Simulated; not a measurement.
## KAlH₄: 39K NMR of the central transition

Cell: a computed structure from the Materials Project (it need not be an observed phase) whose atoms were relaxed with PBE, the cell held.

Space group Pnma (No. 62); a = 8.7681, b = 5.7201, c = 7.2713 Å.

```csv
site,Wyckoff,site symmetry,x,y,z
K,4c,.m.,0.8242,0.7500,0.8352
Al,4c,.m.,0.5703,0.2500,0.8206
H9,8d,1,0.9201,0.9799,0.1876
H17,4c,.m.,0.7178,0.2500,0.9570
H21,4c,.m.,0.0900,0.7500,0.4333
```

One atom of each set is listed.

All values are calculated (DFT, PBE, plane waves and PAW, scalar-relativistic, 420 eV cutoff, Γ-centred 3×5×4 k-points, Fermi–Dirac smearing 0.02 eV), not measured.

39K has I = 3/2 and Q = 60.30 mb (Pyykkö 2018); at 21.1 T its Larmor frequency is ν₀ = 42.0 MHz. Only the quadrupole interaction is simulated: positions count from each site's isotropic chemical shift, and J coupling is left out, as are shift anisotropy and dipolar coupling, which fast spinning averages.

Question: Give C_Q, η, the quadrupolar product P_Q = |C_Q|(1 + η²/3)^½, the second-order isotropic shift and the breadth of the pattern (fast magic-angle spinning) for each K site.

Answer: 

| site | first shell | C_Q (MHz) | η | P_Q (MHz) | δ_QIS (ppm) | breadth (kHz) |
| --- | --- | --- | --- | --- | --- | --- |
| K | 10 H at 2.66–3.14 Å | -0.869 | 0.64 | 0.927 | -12.2 | 1.18 |

δ_QIS = −(ν_Q²/30ν₀²)[I(I+1) − 3/4](1 + η²/3) × 10⁶ ppm with ν_Q = 3|C_Q|/[2I(2I−1)]; it falls as 1/B₀² in ppm, and the breadth as 1/B₀ in kHz.

The relaxation (3 steps) took 55 s of wall time (55 s of CPU time) and 0.67 GiB at its peak, on 1 thread of Arm Neoverse V1 (aarch64; 8 cores open to the job, memory cap 3.0 GiB, no GPU), a shared host with a load of 0.3 a core.
